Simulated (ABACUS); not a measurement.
# GaSb (F-43m) in ABACUS: further runs, part 2 of 2

ABACUS 3.10.1. Earlier steps stand in the parts before.

### Step 3. Equation of state, revPBE, 26.91 Å³/atom (volume scaled by 0.94)

Input file INPUT:

```
INPUT_PARAMETERS
suffix              GaSb
calculation         scf
basis_type          pw
pseudo_dir          ./
symmetry            1
dft_functional      revpbe
ecutwfc             81
pseudo_rcut         10
nspin               1
nbands              18
ks_solver           dav
smearing_method     fd
smearing_sigma      0.00367493
scf_thr             1e-08
scf_nmax            100
mixing_type         broyden
mixing_beta         0.7
cal_force           1
cal_stress          1
kpar                4
```

Input file STRU:

```
ATOMIC_SPECIES
Sb 121.7600 51_Sb_15_2.3_2.4_pbe_n_v1.0.upf
Ga 69.7230 31_Ga_13_1.9_2.4_pbe_n_v1.0.upf

LATTICE_CONSTANT
1.8897261246

LATTICE_VECTORS
0.0000000000 2.9965539066 2.9965539066
2.9965539066 0.0000000000 2.9965539066
2.9965539066 2.9965539066 0.0000000000

ATOMIC_POSITIONS
Cartesian

Sb
0.0
1
4.4948308599 4.4948308599 4.4948308599 1 1 1

Ga
0.0
1
0.0000000000 0.0000000000 0.0000000000 1 1 1
```

Input file KPT:

```
K_POINTS
0
Gamma
6 6 6 0 0 0
```

Potentials or basis: SPMS ONCV 1.0 PBE, plane waves.

Started as:

```sh
> OMP_NUM_THREADS=1 mpirun -np 4 abacus > log
```

running log:

```text
ABACUS v3.10.1

               Atomic-orbital Based Ab-initio Computation at UStc

 ------------------------------------------------------------------------------------

 READING GENERAL INFORMATION
                           global_out_dir = OUT.GaSb/
                           global_in_card = INPUT
                               pseudo_dir = ./
                              orbital_dir =
                                    DSIZE = 4
                                    GSIZE = 1

 READING UNITCELL INFORMATION
                                    ntype = 2
                  lattice constant (Bohr) = 1.88973
              lattice constant (Angstrom) = 1

 READING ATOM TYPE 1
                               atom label = Sb
                      L=0, number of zeta = 1
                      L=1, number of zeta = 1
                      L=2, number of zeta = 1
             number of atom for this type = 1

 READING ATOM TYPE 2
                               atom label = Ga
                      L=0, number of zeta = 1
                      L=1, number of zeta = 1
                      L=2, number of zeta = 1
             number of atom for this type = 1

                        TOTAL ATOM NUMBER = 2
CARTESIAN COORDINATES ( UNIT =       1.889726124600 Bohr ).
    atom                   x                   y                   z     mag                  vx                  vy                  vz
tauc_Sb1            4.4948308599        4.4948308599        4.4948308599  0.0000        0.0000000000        0.0000000000        0.0000000000
tauc_Ga1            0.0000000000        0.0000000000        0.0000000000  0.0000        0.0000000000        0.0000000000        0.0000000000

                          Volume (Bohr^3) = 363.156
                             Volume (A^3) = 53.8141

 Lattice vectors: (Cartesian coordinate: in unit of a_0)
                   +0            +2.99655            +2.99655
             +2.99655                  +0            +2.99655
             +2.99655            +2.99655                  +0
 Reciprocal vectors: (Cartesian coordinate: in unit of 2 pi/a_0)
            -0.166858           +0.166858           +0.166858
            +0.166858           -0.166858           +0.166858
            +0.166858           +0.166858           -0.166858
 The esolver type has been set to : ksdft_pw

                PAO radial cut off (Bohr) = 10

 Read in pseudopotential file is 51_Sb_15_2.3_2.4_pbe_n_v1.0.upf
[... 227 lines left out ...]
 PW ALGORITHM --------------- ION=   1  ELEC=   1--------------------------------
 Notice: Threshold on eigenvalues was too large.
 hsover_error=0.28 > DRHO=0.0274678
 Origin diag ethr = 0.01
 New diag ethr = 9.80994e-05

 Density error is 0.0283102803769
                          Error Threshold = 9.80994068975e-05
----------------------------------------------------------
     Energy           Rydberg                 eV
----------------------------------------------------------
 E_KohnSham     -320.1109777749      -4355.3332900907
 E_Harris       -319.9864242293      -4353.6386521632
 E_Fermi        0.7174264319         9.7610873692
----------------------------------------------------------
[... 63 lines left out ...]
 Density error is 7.96624228255e-09
                          Error Threshold = 1.30918934274e-09
----------------------------------------------------------
     Energy           Rydberg                 eV
----------------------------------------------------------
 E_KohnSham     -320.1132576485      -4355.3643093623
 E_KS(sigma->0) -320.1132552619      -4355.3642768905
 E_Harris       -320.1130880995      -4355.3620025292
 E_band         -15.5333900085       -211.3426133716
 E_one_elec     -141.5728528929      -1926.1974814595
 E_Hartree      89.0805060656        1212.0024632151
 E_xc           -80.5013928837       -1095.2776401555
 E_Ewald        -187.1195131642      -2545.8915860187
 E_entropy(-TS) -0.0000047733        -0.0000649436
 E_descf        0.0000000000         0.0000000000
 E_exx          0.0000000000         0.0000000000
 E_Fermi        0.7346776647         9.9958024337
----------------------------------------------------------

 charge density convergence is achieved
 final etot is -4355.3643094 eV
 EFERMI = 9.9958024337 eV

 STATE ENERGY(eV) AND OCCUPATIONS    NSPIN == 1
 1/4 kpoint (Cartesian) = 0.0000 0.0000 0.0000 (4477 pws)
       1       -19.2959     0.00925926
       2       -19.2959     0.00925926
       3       -19.2959     0.00925926
       4       -19.2729     0.00925926
       5       -19.2729     0.00925926
       6       -5.53430     0.00925926
[... 59 lines left out ...]
       6       -5.56915      0.0370370
[... 10 lines left out ...]
      17        13.4804    2.00256e-32
      18        16.2421    2.06242e-56

------------------------------------------------------------------------------------------
 TOTAL-FORCE (eV/Angstrom)
------------------------------------------------------------------------------------------
                       Sb1         0.0000000000         0.0000000000         0.0000000000
                       Ga1         0.0000000000         0.0000000000         0.0000000000
------------------------------------------------------------------------------------------

----------------------------------------------------------------
 TOTAL-STRESS (KBAR)
----------------------------------------------------------------
        80.5173016168         0.0000000000         0.0000000000
         0.0000000000        80.5173016168        -0.0000000000
         0.0000000000        -0.0000000000        80.5173016168
----------------------------------------------------------------
 TOTAL-PRESSURE: 80.517302 KBAR

 --------------------------------------------
 !FINAL_ETOT_IS -4355.3643093622667948 eV
 --------------------------------------------
```

stdout:

```text
ABACUS v3.10.1

               Atomic-orbital Based Ab-initio Computation at UStc

 dft_functional readin is: revpbe
 dft_functional in pseudopot file is: PBE
 Please make sure this is what you need
[... 38 lines left out ...]
 DA7     -4.35536431e+03  -2.95339905e-06   7.9662e-09
----------------------------------------------------------------
 TOTAL-STRESS (KBAR)
----------------------------------------------------------------
        80.5173016168         0.0000000000         0.0000000000
         0.0000000000        80.5173016168        -0.0000000000
         0.0000000000        -0.0000000000        80.5173016168
----------------------------------------------------------------
 TOTAL-PRESSURE: 80.517302 KBAR
```

Results:

| Property | Result |
| --- | --- |
| Free energy | -4355.3643 eV |
| Pressure | 8.1 GPa |
| Band gap on the k mesh | 0.58 eV, direct |

Caveat: the potentials were made for another functional, which shifts forces and pressure; spin-orbit coupling is left out, which moves the levels of the heavy elements.

### Step 4. Equation of state, revPBE, 28.05 Å³/atom (volume scaled by 0.98)

INPUT is that of step 3.

Input file STRU:

```
ATOMIC_SPECIES
Sb 121.7600 51_Sb_15_2.3_2.4_pbe_n_v1.0.upf
Ga 69.7230 31_Ga_13_1.9_2.4_pbe_n_v1.0.upf

LATTICE_CONSTANT
1.8897261246

LATTICE_VECTORS
0.0000000000 3.0384691801 3.0384691801
3.0384691801 0.0000000000 3.0384691801
3.0384691801 3.0384691801 0.0000000000

ATOMIC_POSITIONS
Cartesian

Sb
0.0
1
4.5577037702 4.5577037702 4.5577037702 1 1 1

Ga
0.0
1
0.0000000000 0.0000000000 0.0000000000 1 1 1
```

KPT is that of step 3.

Started as:

```sh
> OMP_NUM_THREADS=1 mpirun -np 4 abacus > log
```

It converged, with:

- Free energy: -4355.4578 eV
- Pressure: 5.1 GPa
- Band gap on the k mesh: 0.27 eV, direct

Caveat: the potentials were made for another functional, which shifts forces and pressure; spin-orbit coupling is left out, which moves the levels of the heavy elements.

### Step 5. Equation of state, revPBE, 29.20 Å³/atom (volume scaled by 1.02)

INPUT is that of step 4.

Input file STRU:

```
ATOMIC_SPECIES
Sb 121.7600 51_Sb_15_2.3_2.4_pbe_n_v1.0.upf
Ga 69.7230 31_Ga_13_1.9_2.4_pbe_n_v1.0.upf

LATTICE_CONSTANT
1.8897261246

LATTICE_VECTORS
0.0000000000 3.0792588685 3.0792588685
3.0792588685 0.0000000000 3.0792588685
3.0792588685 3.0792588685 0.0000000000

ATOMIC_POSITIONS
Cartesian

Sb
0.0
1
4.6188883028 4.6188883028 4.6188883028 1 1 1

Ga
0.0
1
0.0000000000 0.0000000000 0.0000000000 1 1 1
```

KPT is that of step 4.

Started as:

```sh
> OMP_NUM_THREADS=1 mpirun -np 4 abacus > log
```

The run converged. Its results:

| Item | Value |
| --- | --- |
| Free energy | -4355.5143 eV |
| Pressure | 2.9 GPa |
| Band gap on the k mesh | none (metal or under the smearing width) |

Caveat: the potentials were made for another functional, which shifts forces and pressure.

### Step 6. Equation of state, revPBE, 30.34 Å³/atom (volume scaled by 1.06)

INPUT is that of step 5.

Input file STRU:

```
ATOMIC_SPECIES
Sb 121.7600 51_Sb_15_2.3_2.4_pbe_n_v1.0.upf
Ga 69.7230 31_Ga_13_1.9_2.4_pbe_n_v1.0.upf

LATTICE_CONSTANT
1.8897261246

LATTICE_VECTORS
0.0000000000 3.1189956238 3.1189956238
3.1189956238 0.0000000000 3.1189956238
3.1189956238 3.1189956238 0.0000000000

ATOMIC_POSITIONS
Cartesian

Sb
0.0
1
4.6784934357 4.6784934357 4.6784934357 1 1 1

Ga
0.0
1
0.0000000000 0.0000000000 0.0000000000 1 1 1
```

KPT is that of step 5.

Potentials or basis: SPMS ONCV 1.0 PBE, plane waves.

Started as:

```sh
> OMP_NUM_THREADS=1 mpirun -np 4 abacus > log
```

The run converged. Its results:

| Property | Result |
| --- | --- |
| Free energy | -4355.5414 eV |
| Pressure | 1.0 GPa |
| Band gap on the k mesh | none (metal or under the smearing width) |

Caveat: the potentials were made for another functional, which shifts forces and pressure.

### Step 7. Equation of state, revPBE

This step only gathers the single runs of the series.

What came out:

* Equilibrium volume: 31.13 Å³/atom (rough: see the caveat)
* Bulk modulus: 37 GPa (rough)

Energy against volume, from the lowest point:
```csv
volume (Å³/atom),energy (meV/atom)
26.907,88.56
28.052,41.80
29.197,13.57
30.342,0.00
```

Caveat: the minimum lies near or beyond the end of the volumes run; the potentials were made for another functional, which shifts forces and pressure. Spin-orbit coupling is left out, which matters for the levels of Sb.

### Step 8. Comparison with measurements

Step 2. Against the measured gap of GaSb, 0.811 eV (direct; 4.2 K; a printed reference work, data compilation), the calculated 0.13 eV is off by -0.68 eV. Spin-orbit coupling on Ga, Sb is left out. The value is that of revPBE, without temperature or zero-point motion. Semilocal functionals fall short of measured gaps as a rule.
